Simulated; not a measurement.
A 4-atom cell of BeTe (P6_3mc) from a materials database (r2SCAN geometry), in the program:

```yaml
crystal:
  lattice:
    - [3.98662, 0.00000, 0.00000]
    - [-1.99331, 3.45251, 0.00000]
    - [0.00000, 0.00000, 6.58138]
  atoms:
    - { symbol: Be, position: [0.66667, 0.33333, 0.50074] }
    - { symbol: Be, position: [0.33333, 0.66667, 0.00074] }
    - { symbol: Te, position: [0.66667, 0.33333, 0.87426] }
    - { symbol: Te, position: [0.33333, 0.66667, 0.37426] }
```

G0W0@r2SCAN with 340 empty bands, a screening cutoff of 140 eV and a 6×6×2 mesh (PAW, contour deformation) gives 3.282 eV over the mesh points, from an r2SCAN gap of 2.575 eV; it sums over 358 bands with 337 plane waves in the screening and a wave cutoff of 500 eV. No extrapolation in bands, cutoff or mesh was made for G0W0. (Simulation; spin polarisation is off.)

Problem. Estimate the gap with starting point HSE06, with them a wave cutoff of 420 eV.

Solution. 3.382 eV (+0.100 eV), from a Kohn-Sham gap of 2.918 eV.

Problem. Another run gave a Kohn-Sham gap of 2.236 eV and a G0W0 gap of 3.097 eV, summing over 358 bands with 337 plane waves in the screening and a wave cutoff of 420 eV. What was changed?

Solution. Starting point PBE, with them a wave cutoff of 420 eV. The Kohn-Sham gap has moved while bands and screening basis stay; the higher wave cutoff is that of a meta-GGA.

Problem. Estimate the gap with empty bands 147, screening cutoff 80 eV.

Solution. 3.137 eV (-0.145 eV), from a Kohn-Sham gap of 2.575 eV.

Problem. Estimate the gap with empty bands 625, screening cutoff 210 eV.

Solution. 3.336 eV (+0.054 eV), from a Kohn-Sham gap of 2.575 eV.

No spin-orbit coupling is included; it can move band edges with weight on the heavy atoms by tenths of an eV.

Timing: 5 timed runs behind this (inputs of 4 atoms) needed 64 s to 27 min of wall time each (median 5.4 min), on 2 threads of Arm Neoverse V2. Launch command: `dft run input.yaml --threads 2 --pin off --max-ram 3686MiB --backend cpu --events-out ev --progress --plain --runs-dir out`. The hosts were shared with other jobs. The program was a development build.
